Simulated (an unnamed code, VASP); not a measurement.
# CsI in VASP and in the unnamed code

The input INCAR:

```
SYSTEM = CsI
ALGO     = Normal         ! electronic algorithm
EDIFF    = 1E-6           ! SCF threshold, eV
EDIFFG   = -0.001         ! ionic threshold
ENCUT    = 600            ! plane-wave cutoff, eV
GGA      = PS             ! functional
IBRION   = 2              ! ionic algorithm
ISIF     = 3              ! what is computed and relaxed
ISMEAR   = 0              ! smearing method
LASPH    = .True.         ! aspherical terms in the spheres
LCHARG   = .False.        ! write CHGCAR
LREAL    = .False.        ! projectors in reciprocal space
LWAVE    = .False.        ! write WAVECAR
NELM     = 100            ! most SCF steps
NSW      = 80             ! ionic steps
PREC     = Accurate       ! precision mode
SIGMA    = 0.01           ! smearing width, eV
```

The input KPOINTS:

```
k-points
0
Gamma
  6 6 6
  0 0 0
```

Contents of POSCAR:

```
CsI
1.0
    0.0000000000      3.8187950971      3.8187950971
    3.8187950971      0.0000000000      3.8187950971
    3.8187950971      3.8187950971      0.0000000000
Cs I
1 1
Direct
    0.0000000000      0.0000000000      0.0000000000
    0.5000000000      0.5000000000      0.5000000000
```

Input for the unnamed code:

```yaml
crystal:
  lattice:
    - [0.0, 3.8187950971, 3.8187950971]
    - [3.8187950971, 0.0, 3.8187950971]
    - [3.8187950971, 3.8187950971, 0.0]
  atoms:
    - { symbol: Cs, position: [0.0, 0.0, 0.0] }
    - { symbol: I, position: [0.5, 0.5, 0.5] }
basis:
  ecutwfc: 420
kpoints:
  mp_grid: { grid: [6, 6, 6] }
hamiltonian:
  xc: pbesol
scf:
  occupations: { method: fixed }
output:
  forces: true
  stress: true
  eigenvalues: true
relax:
  adjacent_minimum: "off"
  f_tol: 0.001
  max_steps: 60
  cell: { stress_tol: 0.01 }
```

Alike in both runs: task relaxation of cell and atoms; functional PBEsol; k mesh 6 × 6 × 6; no spin polarisation.

```csv
,VASP,unnamed code
version,VASP 6.6.1,unnamed code
potentials or method,"VASP PAW PBE potentials, release 64 (Cs_sv, I)","scalar-relativistic, plane waves, PAW"
plane-wave cutoff (eV),600,420
occupations,"gaussian, width 0.01 eV",fixed
valence electrons in the cell,16,26
```

|  | VASP | unnamed code | unnamed code less VASP |
| --- | --- | --- | --- |
| gap on the k mesh at the Fermi level, each at its own relaxed structure (eV) | 3.89 | 3.91 | +0.019 |
| relaxed volume (Å³/atom) | 55.89 | 55.69 | -0.204 |
| relaxed cell length with the largest relative difference (Å) | 5.407 | 5.401 | -0.0066 |

The two sets of potentials don't hold the same shells in valence.

Caveats: the PAW data sets were made with another functional, which shifts forces and pressure a little (VASP); spin-orbit coupling is left out, which moves the levels of the heavy elements. A k mesh can miss the band edges.

Run times:

- unnamed code: 2.6 s of wall time on 2 threads (processor not recorded), started by `dft run input.yaml --threads 2 --pin off --max-ram 5120MiB --backend cpu --events-out ev --progress --plain --runs-dir out`.

Each run was timed once on a shared host, so it is rough. The unnamed code's time covers its whole relaxation, of 2 steps. The unnamed code was a development build. These times show the scale of the cost.
